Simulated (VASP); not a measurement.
## From an unnamed-code input to VASP: CsBr (strained measured structure)

Unnamed-code input

```yaml
crystal:
  lattice:
    - [4.3196006074, -0.0339088648, 0.0]
    - [-0.0339088648, 4.3196006074, 0.0]
    - [0.0, 0.0, 4.3196006074]
  atoms:
    - { symbol: Cs, position: [0.0, 0.0, 0.0] }
    - { symbol: Br, position: [0.5, 0.5, 0.5] }
kpoints:
  mp_grid: { grid: [6, 6, 6] }
  band_path:
    path:
      - [0.0, 0.0, 0.0]
      - [0.0, 0.5, 0.0]
      - [0.5, 0.5, 0.0]
      - [0.5, 0.5, 0.5]
      - [0.0, 0.5, 0.5]
    npoints: 1
hamiltonian:
  xc: pbe
scf:
  occupations: { method: fermi_dirac, width: 0.02 }
  n_extra_bands: 4
output:
  forces: true
  stress: true
  eigenvalues: true
```

Q: Write VASP inputs for this cell and level of theory.

A: 

INCAR

```
SIGMA = 0.02
EDIFF = 1E-7
ISIF = 2
GGA = PE
LWAVE = .FALSE.
IBRION = -1
LASPH = .TRUE.
LCHARG = .FALSE.
LREAL = .FALSE.
NBANDS = 15
ISMEAR = -1
ENCUT = 520
PREC = Accurate
NELM = 120
NSW = 0
```

KPOINTS

```
KPOINTS created by Atomic Simulation Environment
0
Gamma
6 6 6
0 0 0
```

KPOINTS_OPT

```
special points
5
Reciprocal
0.0000000000 0.0000000000 0.0000000000 1
0.0000000000 0.5000000000 0.0000000000 1
0.5000000000 0.5000000000 0.0000000000 1
0.5000000000 0.5000000000 0.5000000000 1
0.0000000000 0.5000000000 0.5000000000 1
```

POSCAR

```
Cs Br
 1.0000000000000000
     4.3196006074000000   -0.0339088648000000    0.0000000000000000
    -0.0339088648000000    4.3196006074000000    0.0000000000000000
     0.0000000000000000    0.0000000000000000    4.3196006074000000
 Cs  Br
   1   1
Cartesian
  0.0000000000000000  0.0000000000000000  0.0000000000000000
  2.1428458713000005  2.1428458713000005  2.1598003037000000
```

VASP ran with the recommended PBE PAW datasets (16 valence electrons in the cell). Other inputs would serve too.

```json
{"": "gap between bands v and c", "unnamed code": "4.44 eV", "VASP": "4.43 eV"}
{"": "least direct gap", "unnamed code": "4.44 eV", "VASP": "4.43 eV"}
{"": "pressure", "unnamed code": "0.7 GPa", "VASP": "0.7 GPa"}
```

The two codes use different PAW datasets and cutoffs. VASP's cell holds 16 valence electrons and the unnamed code's 16. The unnamed code's stress includes a Pulay correction; VASP's doesn't.

Cost: the PBE single point behind this (2 atoms in its input) took 46 s (wall time) on one MPI rank of Intel Xeon Platinum 8488C. Command: `mpirun -np 1 vasp_std`. The host was shared, so the time is rough.
